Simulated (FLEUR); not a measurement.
# HfS2 (P-3m1) in FLEUR: further runs

The runs below take HfS2 through band structure, equation of state, with LDA (Wigner correlation).

Program: FLEUR MaX-R8.1 (patched build s14). These are calculated values, not measurements. Logs are shortened: lines on timing, memory, paths and dates and some standing lists are left out, and cuts for length are marked.

**The experiment to reproduce.**

From “Stress-Tuned Optical Transitions in Layered 1T-MX2 (M= Hf, Zr, Sn; X= S, Se) Crystals”, 2022, arxiv:2210.12074, for a bulk crystal of HfS2: band gap 1.96 eV (indirect).

The results are compared with them further down.

### Step 1. The crystal as given

It takes space group P-3m1 (No. 164, trigonal). Conventional cell: a = 3.640 Å, b = 3.640 Å, c = 6.056 Å, α = 90.00°, β = 90.00°, γ = 120.00°. Around Hf (site symmetry -3m) lie 6 S at 2.54 Å. S (site symmetry 3m) has 3 Hf at 2.54 Å as nearest neighbours.

The cell is a database's computed one.

### Step 2. Band structure, LDA (Wigner correlation)

The input, inp.xml:

```xml
<?xml version="1.0" encoding="UTF-8" standalone="no"?>
<fleurInput fleurInputVersion="0.39">
   <comment>
      HfS2                                                                                                
   </comment>
   <calculationSetup>
      <cutoffs Kmax="4.32" Gmax="13.4" GmaxXC="13.4" numbands="0"/>
      <scfLoop itmax="60" minDistance="0.00001" maxIterBroyd="15" imix="Anderson" alpha="0.05" precondParam="0.0" spinf="2.0"/>
      <coreElectrons ctail="T" frcor="F" kcrel="0" coretail_lmax="0"/>
      <xcFunctional name="wign" relativisticCorrections="F"/>
      <magnetism jspins="1"/>
      <soc l_soc="F" theta="0.0" phi="0.0" spav="F"/>
      <expertModes spex="0" secvar="F"/>
      <geometryOptimization l_f="F" forcealpha="1.0" forcemix="BFGS" epsdisp="0.00001" epsforce="0.00001"/>
      <ldaU l_linMix="F" mixParam="0.05" spinf="1.0"/>
   </calculationSetup>
   <cell>
      <bzIntegration valenceElectrons="38.0" mode="hist" fermiSmearingEnergy="0.00183747">
         <kPointListSelection listName="default-1"/>
         <!-- k-points included here -->
         <xi:include xmlns:xi="http://www.w3.org/2001/XInclude" href="kpts.xml"> </xi:include>
      </bzIntegration>
      <!-- symmetry operations included here -->
      <xi:include xmlns:xi="http://www.w3.org/2001/XInclude" href="sym.xml"> </xi:include>
[... 30 lines left out ...]
            <stateOccupation state="(3p1/2)" spinUp="0.666667" spinDown="0.666667"/>
            <stateOccupation state="(3p3/2)" spinUp="1.333333" spinDown="1.333333"/>
         </electronConfig>
         <energyParameters s="3" p="3" d="3" f="4"/>
         <lo type="SCLO" l="0" n="3" eDeriv="2"/>
         <lo type="SCLO" l="1" n="3" eDeriv="2"/>
         <lo type="SCLO" l="2" n="3" eDeriv="2"/>
         <lo type="SCLO" l="3" n="4" eDeriv="2"/>
      </species>
   </atomSpecies>
   <atomGroups>
      <atomGroup species="Hafnium (Hf)">
         <relPos label="                   1">.0000000000 .0000000000 .0000000000</relPos>
         <force calculate="T" relaxXYZ="TTT"/>
      </atomGroup>
      <atomGroup species="Sulfur (S)">
         <relPos label="                   2">1.000/3.000 -1.000/3.000 .2360479500</relPos>
         <relPos label="                   3">-1.000/3.000 1.000/3.000 -.2360479500</relPos>
         <force calculate="T" relaxXYZ="TTT"/>
      </atomGroup>
   </atomGroups>
   <output dos="F" band="F" slice="F">
      <checks vchk="F" cdinf="F"/>
      <bandDOS minEnergy="-.5*Htr" maxEnergy="0.5*Htr" sigma="0.015" storeEVData="T"/>
      <vacuumDOS vacdos="F" integ="F" star="F" nstars="0" locx1="0.0" locy1="0.0" locx2="0.0" locy2="0.0" nstm="0" tworkf="0.0"/>
      <unfoldingBand unfoldBand="F" supercellX="1" supercellY="1" supercellZ="1"/>
      <plotting iplot="0" polar="F">
         <plot TwoD="T" vec1="  1.0  0.0  0.0" vec2="  0.0  1.0  0.0" vec3="  0.0  0.0  1.0" zero="  0.0  0.0  0.0" file="plot"/>
      </plotting>
      <chargeDensitySlicing numkpt="0" minEigenval="0.0" maxEigenval="0.0" nnne="0" pallst="F"/>
      <specialOutput eonly="F"/>
      <magneticCircularDichroism mcd="F" energyLo="-10.0" energyUp="0.0"/>
   </output>
  <!-- We include the file relax.xml here to enable relaxations (see documentation) -->
  <xi:include xmlns:xi="http://www.w3.org/2001/XInclude" href="relax.xml"> <xi:fallback/> </xi:include>
</fleurInput>
```

The input, crystal.txt:

```
HfS2
&input cartesian=F /
3.6396641800  0.0000000000  0.0000000000
-1.8198320900  3.1520416411  0.0000000000
0.0000000000  0.0000000000  6.0555624700
1.8897261246
1.0 1.0 1.0

3
72 0.0000000000  0.0000000000  0.0000000000
16 0.3333333333  0.6666666667  0.2360479500
16 0.6666666667  0.3333333333  0.7639520500

&kpt div1=8 div2=8 div3=5 gamma=T /
```

The input, inp.xml (bands):

```
<?xml version="1.0" encoding="UTF-8" standalone="no"?>
<fleurInput fleurInputVersion="0.39">
   <comment>
      HfS2                                                                                                
   </comment>
   <calculationSetup>
      <cutoffs Kmax="4.32" Gmax="13.4" GmaxXC="13.4" numbands="0"/>
      <scfLoop itmax="60" minDistance="0.00001" maxIterBroyd="15" imix="Anderson" alpha="0.05" precondParam="0.0" spinf="2.0"/>
      <coreElectrons ctail="T" frcor="F" kcrel="0" coretail_lmax="0"/>
      <xcFunctional name="wign" relativisticCorrections="F"/>
      <magnetism jspins="1"/>
      <soc l_soc="F" theta="0.0" phi="0.0" spav="F"/>
      <expertModes spex="0" secvar="F"/>
      <geometryOptimization l_f="F" forcealpha="1.0" forcemix="BFGS" epsdisp="0.00001" epsforce="0.00001"/>
      <ldaU l_linMix="F" mixParam="0.05" spinf="1.0"/>
   </calculationSetup>
   <cell>
      <bzIntegration valenceElectrons="38.0" mode="hist" fermiSmearingEnergy="0.00183747">
         <kPointListSelection listName="path-1"/>
         <!-- k-points included here -->
         <xi:include xmlns:xi="http://www.w3.org/2001/XInclude" href="kpts.xml"> </xi:include>
      </bzIntegration>
      <!-- symmetry operations included here -->
      <xi:include xmlns:xi="http://www.w3.org/2001/XInclude" href="sym.xml"> </xi:include>
      <bulkLattice scale="1.0">
[... 30 lines left out ...]
            <stateOccupation state="(3p3/2)" spinUp="1.333333" spinDown="1.333333"/>
         </electronConfig>
         <energyParameters s="3" p="3" d="3" f="4"/>
         <lo type="SCLO" l="0" n="3" eDeriv="2"/>
         <lo type="SCLO" l="1" n="3" eDeriv="2"/>
         <lo type="SCLO" l="2" n="3" eDeriv="2"/>
         <lo type="SCLO" l="3" n="4" eDeriv="2"/>
      </species>
   </atomSpecies>
   <atomGroups>
      <atomGroup species="Hafnium (Hf)">
         <relPos label="                   1">.0000000000 .0000000000 .0000000000</relPos>
         <force calculate="T" relaxXYZ="TTT"/>
      </atomGroup>
      <atomGroup species="Sulfur (S)">
         <relPos label="                   2">1.000/3.000 -1.000/3.000 .2360479500</relPos>
         <relPos label="                   3">-1.000/3.000 1.000/3.000 -.2360479500</relPos>
         <force calculate="T" relaxXYZ="TTT"/>
      </atomGroup>
   </atomGroups>
   <output dos="F" band="T" slice="F">
      <checks vchk="F" cdinf="F"/>
      <bandDOS minEnergy="-.5*Htr" maxEnergy="0.5*Htr" sigma="0.015" storeEVData="T"/>
      <vacuumDOS vacdos="F" integ="F" star="F" nstars="0" locx1="0.0" locy1="0.0" locx2="0.0" locy2="0.0" nstm="0" tworkf="0.0"/>
      <unfoldingBand unfoldBand="F" supercellX="1" supercellY="1" supercellZ="1"/>
      <plotting iplot="0" polar="F">
         <plot TwoD="T" vec1="  1.0  0.0  0.0" vec2="  0.0  1.0  0.0" vec3="  0.0  0.0  1.0" zero="  0.0  0.0  0.0" file="plot"/>
      </plotting>
      <chargeDensitySlicing numkpt="0" minEigenval="0.0" maxEigenval="0.0" nnne="0" pallst="F"/>
      <specialOutput eonly="F"/>
      <magneticCircularDichroism mcd="F" energyLo="-10.0" energyUp="0.0"/>
   </output>
  <!-- We include the file relax.xml here to enable relaxations (see documentation) -->
  <xi:include xmlns:xi="http://www.w3.org/2001/XInclude" href="relax.xml"> <xi:fallback/> </xi:include>
</fleurInput>
```

Potentials or basis: all-electron, FLAPW.

Run with:

```sh
$ inpgen -f crystal.txt -profile fastHighL
$ # inp.xml edited to the form shown
$ fleur
$ fleur   # second run, on inp.xml (bands)
```

The log of the run:

```text
Welcome to FLEUR        (www.flapw.de)
      MaX-Release 8.1          (www.max-centre.eu)

 ========== k-point set info ==========
 Selected k-point list: default-1
 k-point list type: mesh
 8 x 8 x 5
 Number of k points: 40

 ------------Calculation Setup---------------------------
 Number of OMP-threads    :            1
 Number of basis functions:          736
 Approximate size of matrices (H+S) per k-point:         0.008 GB
 --------------------------------------------------------
 Iteration:     1   Distance:      10.42474787 me/bohr^3
 Iteration:     2   Distance:       9.31240801 me/bohr^3
 Iteration:     3   Distance:       4.90405036 me/bohr^3
 Iteration:     4   Distance:       2.95042162 me/bohr^3
 Iteration:     5   Distance:       1.97100813 me/bohr^3
 Iteration:     6   Distance:       0.51292445 me/bohr^3
 Iteration:     7   Distance:       0.47940264 me/bohr^3
 Iteration:     8   Distance:       0.21971778 me/bohr^3
 Iteration:     9   Distance:       0.03492666 me/bohr^3
 Iteration:    10   Distance:       0.02420035 me/bohr^3
 Iteration:    11   Distance:       0.00373874 me/bohr^3
 Iteration:    12   Distance:       0.00308698 me/bohr^3
 Iteration:    13   Distance:       0.00026461 me/bohr^3
 Iteration:    14   Distance:       0.00012553 me/bohr^3
 Iteration:    15   Distance:       0.00003261 me/bohr^3
 Iteration:    16   Distance:       0.00003040 me/bohr^3
 Iteration:    17   Distance:       0.00001019 me/bohr^3
 Iteration:    18   Distance:       0.00000345 me/bohr^3

 ********************************************************************
 Run finished successfully
 Stop message:
   all done
 ********************************************************************
```

output (bands):

```text
Welcome to FLEUR        (www.flapw.de)
      MaX-Release 8.1          (www.max-centre.eu)

 ========== k-point set info ==========
 Selected k-point list: path-1
 k-point list type: path
 Number of k points: 60

 ------------Calculation Setup---------------------------
 Number of OMP-threads    :            1
 Number of basis functions:          736
 Approximate size of matrices (H+S) per k-point:         0.008 GB
 --------------------------------------------------------
 Fermi energy correction for insulators:
 No automatic correction of the Fermi energy has been performed.

 Note: Band structure data (together with different weights) is also stored in the banddos.hdf file.
       A convenient way of extracting and plotting the data from that file is by making use of the

 ********************************************************************
 Run finished successfully
 Stop message:
   Charge density postprocessing done.
 ********************************************************************
```

out.xml (last iteration):

```text
<iteration numberForCurrentRun="   18" overallNumber="   18">
         <energyParameters units="Htr">
            <atomicEP atomType="1" spin="1" branch="6s" branchLowest="-2.05" branchHighest="1.79" value="0.0500395740"/>
            <atomicEP atomType="1" spin="1" branch="6p" branchLowest="-0.84" branchHighest="2.66" value="0.1850342055"/>
            <atomicEP atomType="1" spin="1" branch="5d" branchLowest="-7.17" branchHighest="0.73" value="0.1999535672"/>
            <atomicEP atomType="1" spin="1" branch="4f" branchLowest="-9.99" branchHighest="-0.22" value="-0.2003421806"/>
            <loAtomicEP atomType="1" spin="1" branch="5s" branchLowest="-18.36" branchHighest="-2.05" value="-2.0693267232"/>
            <loAtomicEP atomType="1" spin="1" branch="5p" branchLowest="-13.47" branchHighest="-0.84" value="-0.9361146345"/>
            <loAtomicEP atomType="1" spin="1" branch="5d" branchLowest="-7.17" branchHighest="0.73" value="0.1962195810"/>
            <loAtomicEP atomType="1" spin="1" branch="4f" branchLowest="-9.99" branchHighest="-0.22" value="-0.2278135844"/>
            <atomicEP atomType="2" spin="1" branch="3s" branchLowest="-7.26" branchHighest="1.01" value="-0.3314165579"/>
            <atomicEP atomType="2" spin="1" branch="3p" branchLowest="-5.26" branchHighest="1.60" value="-0.0715748130"/>
            <atomicEP atomType="2" spin="1" branch="3d" branchLowest="-9.99" branchHighest="2.17" value="0.1523279083"/>
            <atomicEP atomType="2" spin="1" branch="4f" branchLowest="-9.99" branchHighest="5.21" value="0.3190139007"/>
            <loAtomicEP atomType="2" spin="1" branch="3s" branchLowest="-7.26" branchHighest="1.01" value="-0.3314165579"/>
            <loAtomicEP atomType="2" spin="1" branch="3p" branchLowest="-5.26" branchHighest="1.60" value="-0.0719523578"/>
            <loAtomicEP atomType="2" spin="1" branch="3d" branchLowest="-9.99" branchHighest="2.17" value="0.1523246408"/>
            <loAtomicEP atomType="2" spin="1" branch="4f" branchLowest="-9.99" branchHighest="5.21" value="0.3190126845"/>
         </energyParameters>
         <eigenvalues>
            <eigenvaluesAt spin="1" ikpt="1" k_x="0.00000000" k_y="0.00000000" k_z="0.00000000">
                      -2.0694875003       -0.9200578915       -0.9160328951       -0.9160328951       -0.2782731918
                      -0.2365000230       -0.2284178773       -0.2276484927       -0.2276484927       -0.2273219275
                      -0.2273219275       -0.2268484392       -0.2064263886        0.0274738650        0.0966838787
[... 43 lines left out ...]
            <state n="2" l="1" j="0.5" energy="-390.5221514564" weight="1.0000000000"/>
            <state n="2" l="1" j="1.5" energy="-346.7689276346" weight="2.0000000000"/>
            <state n="3" l="0" j="0.5" energy="-92.8138691941" weight="1.0000000000"/>
            <state n="3" l="1" j="0.5" energy="-84.6984527771" weight="1.0000000000"/>
            <state n="3" l="1" j="1.5" energy="-75.3250423906" weight="2.0000000000"/>
            <state n="4" l="0" j="0.5" energy="-18.3563697613" weight="1.0000000000"/>
            <state n="3" l="2" j="1.5" energy="-61.5478189242" weight="2.0000000000"/>
            <state n="3" l="2" j="2.5" energy="-59.5019268755" weight="3.0000000000"/>
            <state n="4" l="1" j="0.5" energy="-15.0333801986" weight="1.0000000000"/>
            <state n="4" l="1" j="1.5" energy="-12.8798332558" weight="2.0000000000"/>
            <state n="4" l="2" j="1.5" energy="-7.4102864760" weight="2.0000000000"/>
            <state n="4" l="2" j="2.5" energy="-7.0159621091" weight="3.0000000000"/>
         </coreStates>
         <coreStates atomType="     2" atomicNumber=" 16" spin="1" kinEnergy="    385.5405555532" eigValSum="   -221.2307856167" lostElectrons=" 0.000742">
            <state n="1" l="0" j="0.5" energy="-87.5714347773" weight="1.0000000000"/>
            <state n="2" l="0" j="0.5" energy="-7.2582620780" weight="1.0000000000"/>
            <state n="2" l="1" j="0.5" energy="-5.2926850876" weight="1.0000000000"/>
            <state n="2" l="1" j="1.5" energy="-5.2465054327" weight="2.0000000000"/>
         </coreStates>
         <allElectronCharges>
            <spinDependentCharge spin="1" total="104.0000000" interstitial="7.3433562" mtSpheres="96.6566438"/>
            <totalCharge value="103.9999999924"/>
         </allElectronCharges>
         <totalEnergy                                    value="   -15880.6376610085" units="Htr">
            <sumOfEigenvalues                            value="    -9677.4303839943">
               <coreElectrons value="-9664.9705873968"/>
               <valenceElectrons value="-12.4597965975"/>
            </sumOfEigenvalues>
            <densityCoulombPotentialIntegral value="-26891.2385727500"/>
            <densityEffectivePotentialIntegral value="-27349.7498971991"/>
            <chargeDenXCDenIntegral value="-345.2001493216"/>
            <FockExchangeEnergyValence value="0.0000000000"/>
            <FockExchangeEnergyCore value="0.0000000000"/>
            <atomTypeDependentContributions atomType="1">
               <electronNucleiInteractionDifferentMTs value="18771.1702350251"/>
               <MadelungTerm value="-33.9946907330"/>
            </atomTypeDependentContributions>
            <atomTypeDependentContributions atomType="2">
               <electronNucleiInteractionDifferentMTs value="933.9064053121"/>
               <MadelungTerm value="-23.0664074466"/>
            </atomTypeDependentContributions>
            <tkbTimesEntropy value="0.0000000000"/>
            <freeEnergy value="-15880.6376610085"/>
            <extrapolationTo0K value="-15880.6376610085"/>
         </totalEnergy>
         <densityConvergence units="me/bohr^3">
            <chargeDensity spin="1" distance="0.0000034456"/>
         </densityConvergence>
      </iteration>
```

It took 2.3 min on 1 thread of AMD EPYC 7R43 (Zen 3), shared host; peak memory 0.07 GiB.

Results:

```
Free energy                                           : -432134.1652 eV
Band gap on the k mesh                                : 1.01 eV, indirect (least direct gap 1.73 eV)
Band gap along the path                               : 0.98 eV, indirect (least direct gap 1.80 eV)
Valence electrons inside the program's atomic spheres : Hf 23.88; S 3.39 (radii Hf 2.59, S 1.85 bohr)
```

Levels at the corners of the path, in eV from the valence-band top:
| point | band 16 | band 17 | band 18 | band 19 | band 20 | band 21 | band 22 | band 23 |
| --- | --- | --- | --- | --- | --- | --- | --- | --- |
| Γ | -2.81 | -0.07 | -0.02 | -0.02 | 1.84 | 1.84 | 2.50 | 5.08 |
| M | -2.49 | -2.48 | -1.82 | -1.25 | 1.15 | 3.88 | 3.90 | 6.10 |
| K | -3.55 | -2.08 | -2.08 | -1.66 | 2.41 | 3.60 | 3.60 | 5.56 |
| Γ | -2.81 | -0.07 | -0.02 | -0.02 | 1.84 | 1.84 | 2.50 | 5.08 |
| A | -2.78 | -1.73 | -0.12 | -0.12 | 1.81 | 1.81 | 2.77 | 5.84 |
| L | -2.60 | -2.35 | -1.07 | -0.91 | 0.98 | 3.89 | 3.92 | 5.50 |
| H | -3.70 | -2.10 | -1.79 | -1.79 | 2.59 | 3.28 | 3.28 | 6.11 |
| A | -2.78 | -1.73 | -0.12 | -0.12 | 1.81 | 1.81 | 2.77 | 5.84 |
| L | -2.60 | -2.35 | -1.07 | -0.91 | 0.98 | 3.89 | 3.92 | 5.50 |
| M | -2.49 | -2.48 | -1.82 | -1.25 | 1.15 | 3.88 | 3.90 | 6.10 |
| K | -3.55 | -2.08 | -2.08 | -1.66 | 2.41 | 3.60 | 3.60 | 5.56 |
| H | -3.70 | -2.10 | -1.79 | -1.79 | 2.59 | 3.28 | 3.28 | 6.11 |

Core levels (eV from the Fermi level):
| atom | levels |
| --- | --- |
| 1 Hf | 1s1/2 -65139.0, 2s1/2 -11129.4, 2p1/2 -10632.1, 2p3/2 -9441.5, 3s1/2 -2531.0, 3p1/2 -2310.2, 3p3/2 -2055.1, 4s1/2 -504.9, 3d3/2 -1680.2, 3d5/2 -1624.6, 4p1/2 -414.5, 4p3/2 -355.9, 4d3/2 -207.1, 4d5/2 -196.3 |
| 2 S | 1s1/2 -2388.4, 2s1/2 -202.9, 2p1/2 -149.5, 2p3/2 -148.2 |
| 3 S | 1s1/2 -2388.4, 2s1/2 -202.9, 2p1/2 -149.5, 2p3/2 -148.2 |

Caveat: spin-orbit coupling is left out, which moves the levels of the heavy elements.

(Part 1 of 2 ends here.)
